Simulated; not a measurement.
The system is NiO2.

```
CELL_PARAMETERS angstrom
1.40213 0.80952 6.97429
-1.40213 0.80952 6.97429
0.00000 -1.61904 6.97429
ATOMIC_POSITIONS crystal
Ni 0.00000 0.00000 0.00000
O 0.37879 0.37879 0.37879
O 0.62121 0.62121 0.62121
```

The cell comes from a database or a generator and needn't be the stable form of this composition.

Base run:

| Quantity | Value |
| --- | --- |
| Program | unnamed code |
| Functional | PBE |
| Potentials or basis | built-in PAW |
| Cutoff | 420 eV (not typed: the program's choice for these potentials) |
| k mesh | 11 × 11 × 11 |
| Occupations | fermi-dirac, width 0.05 eV |
| Spin | collinear spin, ferromagnetic start |
| Starting moments | [1.0, 0.0, 0.0] μB |

Its results: band gap on the k mesh 1.32 eV, indirect (least direct gap 1.58 eV); pressure 0.9 GPa; net moment 0.00 μB per cell; largest force 0.029 eV/Å.

Q: After a change of settings the same cell gave: band gap on the k mesh 1.25 eV, indirect (least direct gap 1.52 eV); pressure -3.8 GPa; net moment 0.00 μB per cell; largest force 0.502 eV/Å. Which change was it?
A. functional from PBE to r2SCAN; cutoff from 420 eV (not typed: the program's choice for these potentials) to 500 eV (not typed: the program's choice for these potentials)
B. functional from PBE to PBEsol
C. functional from PBE to LDA

A: B.

PBEsol binds more tightly than PBE, so the same cell stands under less pressure.

Caveats: the starting moments weren't kept; the PAW data sets come from PBE, with cores solved anew for the run's functional, which leaves a small shift of forces and pressure (some runs).

Wall time of the runs with 3 atoms in the input: PBEsol band structure, 29 s; PBE band structure, 30 s; LDA band structure, 31 s; r2SCAN band structure, 81 s. They ran on one thread of Intel Xeon at 2.3 GHz. Launch command: `dft run input.yaml --threads 1 --pin off --max-ram 3584MiB --backend cpu --events-out ev --progress --plain --runs-dir out`. This isn't a like-for-like benchmark. The hosts were shared with other jobs. The program was a development build.
